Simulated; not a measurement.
**Relaxation of SiB₇N₈**

Level of theory: DFT PBE, scalar-relativistic, plane waves, PAW. Settings: 420 eV cutoff, 3×3×3 k-mesh, Gaussian smearing of 0.01 eV, collinear spin.

What was changed: Si on a B site (Wyckoff letter a), charge +0, atoms relaxed at the host's cell.

The starting moments weren't kept.

In a supercell of 16 atoms the defect feels its periodic images, and the cell reads as a metal on the mesh, so a level in the gap can't be told from a carrier in the bands.

Command:

```bash
dft run input.yaml --threads 4 --pin off --max-ram 8192MiB --backend cpu --events-out ev --progress --plain --runs-dir out
```

Input:

```yaml
crystal:
  lattice:
    - [0.0, 3.6246532645, -3.6246532645]
    - [3.6246532645, 3.6246532645, 0.0]
    - [3.6246532645, 0.0, -3.6246532645]
  atoms:
    - { symbol: Si, position: [0.0097421046, -0.000452518, 0.5118690413], spin: 0.2 }
    - { symbol: B, position: [0.0, 0.5, 0.5] }
    - { symbol: B, position: [0.5, 0.0, 0.5] }
    - { symbol: B, position: [0.5, 0.5, 0.5] }
    - { symbol: B, position: [0.0, 0.0, 1.0] }
    - { symbol: B, position: [0.0, 0.5, 1.0] }
    - { symbol: B, position: [0.5, 0.0, 1.0] }
    - { symbol: B, position: [0.5, 0.5, 1.0] }
    - { symbol: "N", position: [0.1121632195, 0.1331013262, 0.1458579361], spin: 0.2 }
    - { symbol: "N", position: [0.125, 0.625, 0.125] }
    - { symbol: "N", position: [0.625, 0.125, 0.125] }
    - { symbol: "N", position: [0.625, 0.625, 0.125] }
    - { symbol: "N", position: [0.1304220094, 0.1049077928, 0.6274529534], spin: 0.2 }
    - { symbol: "N", position: [0.1495375081, 0.6003253539, 0.6057534482], spin: 0.2 }
    - { symbol: "N", position: [0.6285670831, 0.1266538742, 0.6144631349], spin: 0.2 }
    - { symbol: "N", position: [0.625, 0.625, 0.625] }
  host:
    lattice:
      - [0.0, 1.8123266323, 1.8123266323]
      - [1.8123266323, 0.0, 1.8123266323]
      - [1.8123266323, 1.8123266323, 0.0]
    atoms:
      - { symbol: B, position: [0.0, 0.0, 0.0] }
      - { symbol: "N", position: [0.75, 0.75, 0.75] }
basis:
  ecutwfc: 420
  xc_grid: 2
kpoints:
  mp_grid: { grid: [3, 3, 3], shift: [0.0, 0.0, 0.0] }
hamiltonian:
  xc: pbe
scf:
  occupations: { method: gaussian, width: 0.01 }
output:
  forces: true
  stress: false
  eigenvalues: true
  populations: true
  charged_corrections:
    defect_position: [0.0, 0.0, 0.5]
    epsilon: [[6.9701, 0.0, 0.0], [0.0, 6.9701, 0.0], [0.0, 0.0, 6.9701]]
  write_density: true
  write_potential: true
  elf: true
  volumetric_format: npy
magnetization:
  spin_polarized: true
relax:
  adjacent_minimum: "off"
  f_tol: 0.025
  max_steps: 45
```

F is the free energy.

Steps:

| step | F − F(1) (eV) | largest force component (eV/Å) |
| --- | --- | --- |
| 1 | 0.0000 | 10.790 |
| 2 | -2.3120 | 4.912 |
| 3 | -2.6934 | 2.361 |
| 4 | -3.1243 | 0.487 |
| 5 | -3.1184 | 0.298 |
| 6 | -3.1299 | 0.144 |
| 7 | -3.1320 | 0.110 |
| 8 | -3.1335 | 0.059 |
| 9 | -3.1337 | 0.033 |
| 10 | -3.1338 | 0.014 |

Relaxed structure:

```yaml
crystal:
  lattice:
    - [0.00000, 3.62465, -3.62465]
    - [3.62465, 3.62465, 0.00000]
    - [3.62465, 0.00000, -3.62465]
  atoms:
    - { symbol: Si, position: [0.99979, 0.99547, 0.50719] }
    - { symbol: B, position: [0.00428, 0.49786, 0.49785] }
    - { symbol: B, position: [0.50197, 0.00021, 0.49784] }
    - { symbol: B, position: [0.50193, 0.49779, 0.49784] }
    - { symbol: B, position: [0.99975, 0.99568, 0.00016] }
    - { symbol: B, position: [0.99976, 0.50217, 0.00016] }
    - { symbol: B, position: [0.50629, 0.99568, 0.00014] }
    - { symbol: B, position: [0.50138, 0.49728, 0.00187] }
    - { symbol: N, position: [0.13322, 0.12916, 0.10622] }
    - { symbol: N, position: [0.12829, 0.62229, 0.12493] }
    - { symbol: N, position: [0.62639, 0.12421, 0.12492] }
    - { symbol: N, position: [0.62639, 0.62228, 0.12491] }
    - { symbol: N, position: [0.13601, 0.13196, 0.63198] }
    - { symbol: N, position: [0.13598, 0.59790, 0.63197] }
    - { symbol: N, position: [0.60217, 0.13184, 0.63191] }
    - { symbol: N, position: [0.62682, 0.62274, 0.62549] }
```

Symmetry: R3m, No. 160, trigonal system. The conventional cell has a = 5.126 Å, b = 5.126 Å, c = 12.556 Å, α = 90.00°, β = 90.00°, γ = 120.00°. Around Si (site symmetry 3m) lie 4 N at 1.66 to 1.68 Å. Around B (site symmetry m) lie 4 N at 1.53 to 1.58 Å. B (site symmetry m) is surrounded by 4 N at 1.55 to 1.56 Å. B (site symmetry 3m) is surrounded by 4 N at 1.56 to 1.58 Å. N (site symmetry 3m) has 3 B at 1.56 Å and 1 Si at 1.68 Å as nearest neighbours. Around N (site symmetry m) lie 4 B at 1.56 Å. N (site symmetry m) is surrounded by 3 B at 1.53 to 1.55 Å and 1 Si at 1.66 Å. Around N (site symmetry 3m) lie 4 B at 1.58 Å.

The run converged. Time: 75 s on 4 threads of Arm Neoverse V1 (shared host), peak memory 0.38 GiB.